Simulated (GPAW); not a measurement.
Runs of GPAW 26.7.0 on Sn. It takes space group Fd-3m (No. 227, cubic). Conventional cell: a = 6.467 Å, b = 6.467 Å, c = 6.467 Å, α = 90.00°, β = 90.00°, γ = 90.00°. Sn (site symmetry -43m) is surrounded by 4 Sn at 2.80 Å. This isn't the form of Sn at room conditions, which is tetragonal (white tin).

```tsv
level	potentials or basis	eigensolver	gap on the mesh (eV)	pressure (GPa)	relaxed volume (Å³/atom)
PBEsol	PAW data sets generated in the run's folder for this functional, pw	-	none	0.0	34.78
BLYP	PAW data sets generated in the run's folder for this functional, pw	davidson	none	0.0	39.34
SCAN	GPAW PAW data sets (gpaw-data 1.2.1), pw	-	none	0.1	34.96
PBE	GPAW PAW data sets (gpaw-data 1.2.1), pw	-	none	0.0	(a)
LDA	the program's PAW data sets (release 1.2.1) made for this functional, pw	-	none	-0.1	(b)
```

Alike in all rows: task relaxation of cell and atoms; no spin polarisation; cell relaxed; k mesh 6 × 6 × 6; cutoff (eV) 600; smearing fermi-dirac 0.05 eV.

Estimate the missing entries.

(a) 36.63; (b) 33.79.

Caveats: the real-space grid changes only in steps as the cell moves; the volume moved by over 15 % at a fixed basis, so the end points are rough (some runs); the PAW data sets were made with another functional, which shifts forces and pressure a little (some runs).

A k mesh can miss the band edges, and the runs leave out spin-orbit coupling on Sn.

A gap of «none» marks a metal or a gap under the smearing width.

Wall times with 2 atoms in the input: LDA cell relaxation, 15 s; PBEsol cell relaxation, 28 s; PBE cell relaxation, 36 s; BLYP cell relaxation, 43 s; SCAN cell relaxation, 2.7 min. They ran on one thread of Intel Xeon 6975P-C (Granite Rapids). The times give a sense of scale, and aren't a controlled comparison. The hosts were shared with other jobs.
